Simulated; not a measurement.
Input and command of a plane-wave DFT calculation:

```yaml
crystal:
  lattice:
    - [-3.3046273487, 3.3046273487, 2.672352624]
    - [3.3046273487, -3.3046273487, 2.672352624]
    - [3.3046273487, 3.3046273487, -2.672352624]
  atoms:
    - { symbol: Zr, position: [0.1644816559, 0.6644816559, 0.8289633118] }
    - { symbol: Zr, position: [0.6644816559, 0.8355183441, 0.5] }
    - { symbol: Zr, position: [0.8355183441, 0.3355183441, 0.1710366882] }
    - { symbol: Zr, position: [0.3355183441, 0.1644816559, 0.5] }
    - { symbol: Ni, position: [0.75, 0.75, 0.0] }
    - { symbol: Ni, position: [0.25, 0.25, 0.0] }
basis:
  ecutwfc: 420
kpoints:
  mp_grid: { grid: [10, 10, 10] }
hamiltonian:
  xc: pbesol
scf:
  occupations: { method: gaussian, width: 0.1 }
output:
  forces: true
  stress: true
  eigenvalues: true
  write_density: true
  write_potential: true
  elf: true
  volumetric_format: npy
relax:
  adjacent_minimum: "off"
  f_tol: 0.01
  max_steps: 30
  cell: { stress_tol: 0.1, fix: [volume] }
```

```bash
dft run input.yaml --threads 1 --pin off --max-ram 2560MiB --backend cpu --events-out ev --progress --plain --runs-dir out
```

Processor: Arm Neoverse V2, 1 thread, on a host shared with other jobs.

Problem. How long does it run, and how much memory does it take?

Solution. About 3.3 min on 1 thread of Arm Neoverse V2 (shared host), peak memory 0.7 GiB. It solves 51 bands at 102 k points (the mesh reduced by symmetry) with about 2209 plane waves, in 34 SCF iterations over 5 ionic steps.
